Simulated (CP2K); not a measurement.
Ge2Mo:

```
Mo Ge
1.0
     4.71869    0.00000    0.00000
     2.38252    4.07304    0.00000
    -3.55060   -2.03652    2.34773
Mo Ge
1 2
Direct
  0.00000 0.00000 0.00000
  0.33833 0.33833 0.00000
  0.66167 0.66167 0.00000
```

The cell comes from a database or a generator and needn't be the stable form of this composition.

Base run:

| Property | Result |
| --- | --- |
| Program | CP2K 2026.2 |
| Functional | SCAN |
| Potentials or basis | POTENTIAL_UZH Mo GTH-SCAN-q14, Ge GTH-SCAN-q4; TZVP-MOLOPT-SCAN-GTH basis |
| Density cutoff | 9184 eV |
| k mesh | 11 × 11 × 11 |
| Occupations | fermi-dirac, width 0.05 eV |
| Spin | no spin polarisation |

Its results: band gap on the k mesh none (metal or under the smearing width); pressure -5.2 GPa; largest force 0.134 eV/Å.

Q: The run is repeated on the same cell with these changes: functional from SCAN to TASK; occupations from fermi-dirac, width 0.05 eV to fermi-dirac, width 0.1 eV. What comes out?

A: Band gap on the k mesh none (metal or under the smearing width); pressure -3.5 GPa; largest force 0.076 eV/Å.

Caveats: the basis of atomic orbitals isn't converged, which shifts pressures, moduli and gaps; the potentials were made for another functional, which shifts forces and pressure (some runs).

Not every run made on this cell is shown here.

Wall time of the runs with 3 atoms in the input: SCAN band structure, 4.1 min; TASK band structure, 4.6 min. They ran on one thread of Arm Neoverse V1. Launch command: `OMP_NUM_THREADS=1 cp2k.psmp -i ge2mo_bands.inp -o ge2mo_bands.out`. This isn't a like-for-like benchmark. The hosts were shared with other jobs.
